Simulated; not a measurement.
The system is ZrO.

```
Zr O
1.0
     0.00000    2.31000    2.31000
     2.31000    0.00000    2.31000
     2.31000    2.31000    0.00000
Zr O
1 1
Direct
  0.00000 0.00000 0.00000
  0.50000 0.50000 0.50000
```

```yaml
Program: an electronic-structure code
Task: single point
Functional: PBE
Potentials_or_basis: built-in PAW
Cutoff: "420 eV (not typed: the program's choice for these potentials)"
k_mesh: 10 × 10 × 10
Occupations: fermi-dirac, width 0.05 eV
Spin: no spin polarisation
```

On this cell: pressure -3.0 GPa; largest force zero by symmetry; band gap on the k mesh none (metal or under the smearing width).

The same run follows on a disturbed copy (atoms moved at random, drawn with an rms of 0.05 Å):

```xyz
2
Lattice="0.0000 2.3100 2.3100 2.3100 0.0000 2.3100 2.3100 2.3100 0.0000" Properties=species:S:1:pos:R:3 pbc="T T T"
Zr    0.0044    0.0593   -0.0264
O     2.3515    2.2776    2.3076
```

Question: What changes?

Answer: The energy (extrapolated to zero smearing) moves by +16.6 meV/atom; pressure -1.9 GPa; largest force 0.667 eV/Å; band gap on the k mesh none (metal or under the smearing width).

Forces in eV/Å, atoms in the order of the input:
```
Zr   0.231 -0.608  0.149
O   -0.232  0.608 -0.149
```

Stress tensor (GPa, compression positive):
```
-2.40  0.27 -0.07
 0.27 -0.74  0.17
-0.07  0.17 -2.59
```

Of two timed runs behind this (PBE single point; inputs of 2 atoms), the shorter took 0.91 s of wall time and the longer 7.9 s, on one thread of Intel Xeon 6975P-C (Granite Rapids). Launch command: `dft run input.yaml --threads 1 --pin off --max-ram 2560MiB --backend cpu --events-out ev --progress --plain --runs-dir out`. The hosts were shared, and the program was a development build.
